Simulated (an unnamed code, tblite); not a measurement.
Cs$_{2}$AgSbCl$_{6}$: GFN2-xTB, run from Python

These are simulated results from tblite 0.8.0, not measurements. The cell began as a measured structure and was relaxed with r2SCAN in plane waves (unnamed code). All runs are without spin polarisation.

It is cubic, Fm-3m (No. 225); conventional cell a = 10.712 Å, 30.73 Å³ an atom. Around Cs lie 12 Cl at 3.79 Å; around Ag lie 6 Cl at 2.70 Å; around Sb lie 6 Cl at 2.65 Å; around Cl lie 1 Sb at 2.65 Å and 1 Ag at 2.70 Å and 4 Cs at 3.79 Å.

tblite solves periodic systems at the zone centre alone, so the script builds a cluster of 1×1×1 conventional cells (40 atoms), which folds in a coarse mesh of k points.

run.py reads:

```python
import json
from ase import Atoms
from ase.build import make_supercell
from ase.units import Bohr, GPa, Hartree
from tblite.interface import Calculator

atoms = Atoms(['Cs', 'Cs', 'Ag', 'Sb', 'Cl', 'Cl', 'Cl', 'Cl', 'Cl', 'Cl'],
              cell=[[0.0, 5.35622901, 5.35622901], [5.35622901, 0.0, 5.35622901], [5.35622901, 5.35622901, 0.0]],
              scaled_positions=[[0.25, 0.25, 0.25], [0.75, 0.75, 0.75], [0.5, 0.5, 0.5], [0.0, 0.0, 0.0], [0.752201128, 0.247798872, 0.247798872], [0.247798872, 0.752201128, 0.247798872], [0.247798872, 0.752201128, 0.752201128], [0.752201128, 0.247798872, 0.752201128], [0.247798872, 0.247798872, 0.752201128], [0.752201128, 0.752201128, 0.247798872]],
              pbc=True)
cluster = make_supercell(atoms, [[-1, 1, 1], [1, -1, 1], [1, 1, -1]])
calc = Calculator('GFN2-xTB', cluster.numbers, cluster.positions / Bohr, lattice=cluster.cell[:] / Bohr, periodic=cluster.pbc)
calc.set('temperature', 0.02 / Hartree)
calc.set('max-iter', 150)
res = calc.singlepoint()
levels = res.get('orbital-energies') * Hartree
nv = round(res.get('orbital-occupations').sum() / 2)
cells = len(cluster) // len(atoms)
out = {'energy_per_cell': res.get('energy') * Hartree / cells, 'homo': levels[nv - 1], 'lumo': levels[nv],
       'stress': (-res.get('virial') * Hartree / cluster.get_volume() / GPa).tolist(), 'charges': res.get('charges')[:len(atoms)].tolist(), 'electrons': 2 * nv / cells}
json.dump(out, open('results.json', 'w'))
for key, value in out.items():
    print(key, value)
```

Command: `python run.py`.

What it printed:

```
------------------------------------------------------------
  cycle        total energy    energy error   density error
------------------------------------------------------------
      1     -135.6632752345  -1.3570632E+02   3.2203752E-01
      2     -136.7522244037  -1.0889492E+00   1.3474641E-01
      3     -136.8242359786  -7.2011575E-02   1.2090836E-01
      4     -137.3460105403  -5.2177456E-01   6.9996511E-02
      5     -137.2417145844   1.0429596E-01   8.7743220E-02
      6     -137.5096120330  -2.6789745E-01   1.2437944E-02
      7     -137.5148388982  -5.2268652E-03   5.2539769E-03
      8     -137.5158867385  -1.0478403E-03   6.7409065E-04
      9     -137.5158699682   1.6770386E-05   8.9177133E-04
     10     -137.5158790874  -9.1192784E-06   6.4868733E-04
     11     -137.5158813384  -2.2510017E-06   6.0982576E-04
     12     -137.5158928653  -1.1526861E-05   2.6356447E-04
     13     -137.5158954890  -2.6236664E-06   1.7957285E-05
     14     -137.5158954769   1.2084683E-08   2.8021400E-05
     15     -137.5158955001  -2.3167729E-08   1.1086152E-05
------------------------------------------------------------

energy_per_cell -935.499529234621
homo -9.289542063259498
lumo -8.260090851018767
stress [[-0.4130510644023868, 2.3129570287536854e-06, 2.3129573087074934e-06], [2.3129570288146556e-06, -0.4130510644022504, 2.312957433245022e-06], [2.312957308695518e-06, 2.3129574332680616e-06, -0.413051064402436]]
charges [0.6399204667962757, 0.6399231576369245, 0.11852730163542957, 0.5467404029825043, -0.3241911351782038, -0.3241911351782973, -0.32419110891180664, -0.32419110891190045, -0.3241911351780919, -0.3241911089116808]
electrons 60.0
```

The cycle table is in hartree for the whole cluster, and the lines after it are in eV (the energy for one cell). The printed stress is in GPa and positive in compression, and the pressure is its mean diagonal.

GFN2-xTB gives a gap of 1.03 eV. On the same cell, plane-wave PBE (unnamed code, 4×4×4 k points and the special points) gives a gap of 1.32 eV and r2SCAN a gap of 1.65 eV; on shared hosts these took about 19 and 38 core-seconds on the 10-atom cell. Spin-orbit coupling, left out in all these runs, can cut or reorder the gap by tenths of an eV, up to about 1 eV with Pb or Bi. xTB was fitted to molecules, so gaps, charges and pressures of solids can be far off, and the gap also depends on the size of the cluster.

The same script was run on cells scaled at fixed shape and fractional coordinates:

| volume (Å³/atom) | energy (meV/atom) | pressure (GPa, positive in compression) | gap (eV) |
| --- | --- | --- | --- |
| 27.05 | 39.2 | 4.31 | 1.58 |
| 28.89 | 6.0 | 1.55 | 1.29 |
| 30.73 | 0.0 | -0.41 | 1.03 |
| 32.58 | 13.1 | -1.82 | 0.80 |
| 34.42 | 40.1 | -2.82 | 0.60 |

A Birch-Murnaghan fit puts the minimum at 30.30 Å³/atom, 1.4 % below the given cell, with a bulk modulus of 29.5 GPa at fixed shape.

xTB was fitted mostly to molecules, and a small cluster samples few k points, so gaps, pressures and kinks along a curve can be far from a solid's.

Spin-orbit coupling is left out, which matters wherever the heavy atoms make up the band edges.
